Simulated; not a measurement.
**Calculated 85Rb nuclear quadrupole resonance for RbSb2PO8**

Cell: a Materials Project structure (computed, not necessarily an observed phase), atoms as given.

```
Rb Sb P O
1.0
     6.34250   -3.61498    0.00000
     6.34250    3.61498    0.00000
    -1.74980    0.00000   15.16525
Rb Sb P O
4 8 4 32
Direct
  0.92270 0.68128 0.07961
  0.68128 0.92270 0.57961
  0.98004 0.74082 0.35307
  0.74082 0.98004 0.85307
  0.95674 0.21123 0.21459
  0.21123 0.95674 0.71459
  0.64223 0.37757 0.40462
  0.37757 0.64223 0.90462
  0.45396 0.70864 0.22140
  0.70864 0.45396 0.72140
  0.28786 0.02480 0.03148
  0.02480 0.28786 0.53148
  0.34487 0.12000 0.36200
  0.12000 0.34487 0.86200
  0.54478 0.32176 0.07426
  0.32176 0.54478 0.57426
  0.49251 0.39573 0.64272
  0.39573 0.49251 0.14272
  0.81100 0.17721 0.30806
  0.17721 0.81100 0.80806
  0.49062 0.84984 0.12638
  0.84984 0.49062 0.62638
  0.76157 0.16209 0.11993
  0.16209 0.76157 0.61993
  0.76983 0.52599 0.22043
  0.52599 0.76983 0.72043
  0.58159 0.42714 0.99978
  0.42714 0.58159 0.49978
  0.48217 0.21369 0.40387
  0.21369 0.48217 0.90387
  0.27188 0.16854 0.79557
  0.16854 0.27188 0.29557
  0.83266 0.49806 0.44081
  0.49806 0.83266 0.94081
  0.13870 0.89514 0.21488
  0.89514 0.13870 0.71488
  0.44749 0.18762 0.03157
  0.18762 0.44749 0.53157
  0.50384 0.90598 0.31434
  0.90598 0.50384 0.81434
  0.16565 0.83691 0.99448
  0.83691 0.16565 0.49448
  0.24209 0.09058 0.61450
  0.09058 0.24209 0.11450
  0.42252 0.58241 0.32433
  0.58241 0.42252 0.82433
  0.24178 0.07982 0.43663
  0.07982 0.24178 0.93663
```

Atoms are numbered from 1 in the order listed; like atoms form one site, named after its first atom.

Level of theory: DFT, PBE, plane waves and PAW, scalar-relativistic, 420 eV cutoff, Γ-centred 4×4×2 k-points, Fermi–Dirac smearing 0.02 eV.

85Rb: I = 5/2, Q = 276.0 mb (year-2017 value). Static lattice, zero field.

Q: At which frequencies do the 85Rb NQR lines lie?

A: For I = 5/2 and η = 0 the lines are 3|C_Q|/20 and twice that; η pulls their ratio below 2. At large η the states mix, and weaker lines appear at sums of the main ones; lines under 5 % of the strongest are left out.

```json
{"site": "Rb1", "atoms": "1, 2", "V_zz (10²¹ V/m²)": "5.75", "C_Q (MHz)": "38.3", "η": "0.68", "line frequencies (MHz)": "8.14, 10.7"}
{"site": "Rb3", "atoms": "3, 4", "V_zz (10²¹ V/m²)": "5.97", "C_Q (MHz)": "39.9", "η": "0.70", "line frequencies (MHz)": "8.59, 11.1, 19.7"}
```

Q: And for ⁸⁷Rb (I = 3/2, Q = 133.5 mb) on Rb3?

A: C_Q scales with Q to 19.3 MHz, with lines at 10.4 MHz.

Without spin–orbit coupling (the program notes it for Rb) the gradients can shift by some per cent, and by up to a factor of two, as the program warns.

The run took 16 min of wall time (16 min of CPU time) and 2.3 GiB at its peak, on 1 thread of Arm Neoverse N1 (aarch64; 36 cores open to the job, memory cap 3.0 GiB, no GPU), a shared host with a load of 0.9 a core.
